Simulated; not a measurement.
# Ta2CoO6: the cost of one run

Computed with an electronic-structure code (DFT PBE+U (U_eff = 3.3 eV on Co 3d), scalar-relativistic, plane waves, PAW, unless a step's input says otherwise).

## 1. The starting structure

The structure is tetragonal, space group P4_2/mnm (No. 136). The conventional cell has a = 4.804 Å, b = 4.804 Å, c = 9.204 Å, α = 90.00°, β = 90.00°, γ = 90.00°. Ta (site symmetry 2mm) is surrounded by 6 O at 1.98 to 2.01 Å. Co (site symmetry mmm) is surrounded by 6 O at 2.12 to 2.15 Å. O (site symmetry m2m) is surrounded by 2 Ta at 2.01 Å and 1 Co at 2.12 Å. Around O (site symmetry m) lie 2 Ta at 1.98 to 2.00 Å and 1 Co at 2.15 Å.

Structure file:

```
Ta Co O
1.0
     4.80403    0.00000    0.00000
     0.00000    4.80403    0.00000
     0.00000    0.00000    9.20446
Ta Co O
4 2 12
Direct
  0.00000 0.00000 0.33063
  0.50000 0.50000 0.83063
  0.50000 0.50000 0.16937
  0.00000 0.00000 0.66937
  0.00000 0.00000 0.00000
  0.50000 0.50000 0.50000
  0.31236 0.31236 0.00000
  0.18764 0.81236 0.50000
  0.68764 0.68764 0.00000
  0.81236 0.18764 0.50000
  0.29482 0.29482 0.32234
  0.20518 0.79482 0.82234
  0.70518 0.70518 0.32234
  0.79482 0.20518 0.82234
  0.79482 0.20518 0.17766
  0.70518 0.70518 0.67766
  0.20518 0.79482 0.17766
  0.29482 0.29482 0.67766
```

This cell comes from an earlier session at PBE+U (U_eff = 3.3 eV on Co 3d): 11.802 Å³/atom at 0.00 GPa, on a 4×4×2 mesh.

## 2. Coarse mesh, to find the state of the open shells

Input file input.yaml:

```yaml
crystal:
  lattice:
    - [4.8040291048, 0.0, 0.0]
    - [0.0, 4.8040291048, 0.0]
    - [0.0, 0.0, 9.2044645643]
  atoms:
    - { symbol: Ta, position: [0.0, 0.0, 0.3306261506] }
    - { symbol: Ta, position: [0.5, 0.5, 0.8306261506] }
    - { symbol: Ta, position: [0.5, 0.5, 0.1693738494] }
    - { symbol: Ta, position: [0.0, 0.0, 0.6693738494] }
    - { symbol: Co, position: [0.0, 0.0, 0.0], spin: 3.0 }
    - { symbol: Co, position: [0.5, 0.5, 0.5], spin: -3.0 }
    - { symbol: O, position: [0.312362629, 0.312362629, 0.0] }
    - { symbol: O, position: [0.187637371, 0.812362629, 0.5] }
    - { symbol: O, position: [0.687637371, 0.687637371, 0.0] }
    - { symbol: O, position: [0.812362629, 0.187637371, 0.5] }
    - { symbol: O, position: [0.2948202168, 0.2948202168, 0.3223415421] }
    - { symbol: O, position: [0.2051797832, 0.7948202168, 0.8223415421] }
    - { symbol: O, position: [0.7051797832, 0.7051797832, 0.3223415421] }
    - { symbol: O, position: [0.7948202168, 0.2051797832, 0.8223415421] }
    - { symbol: O, position: [0.7948202168, 0.2051797832, 0.1776584579] }
    - { symbol: O, position: [0.7051797832, 0.7051797832, 0.6776584579] }
    - { symbol: O, position: [0.2051797832, 0.7948202168, 0.1776584579] }
    - { symbol: O, position: [0.2948202168, 0.2948202168, 0.6776584579] }
basis:
  ecutwfc: 420
  ecutrho_ratio: 4
kpoints:
  mp_grid: { grid: [3, 3, 2] }
hamiltonian:
  xc: pbe
  hubbard: { sites: [{ species: Co, l: d, u_eff: 3.3 }] }
scf:
  occupations: { method: gaussian, width: 0.05 }
output:
  forces: true
  stress: true
  eigenvalues: true
  populations: true
  hubbard: { sites: [{ species: Co, l: d }] }
magnetization:
  spin_polarized: true
```

The run is started by

```bash
dft run input.yaml --threads 8 --pin off --max-ram 22528MiB --backend cpu --events-out ev --progress --plain --runs-dir out
```

**Question.** How long does this run take on 8 threads of Intel Xeon 6975P-C (Granite Rapids), shared host, and how much memory does it need?

About 11 s, with a peak of 2.1 GiB.
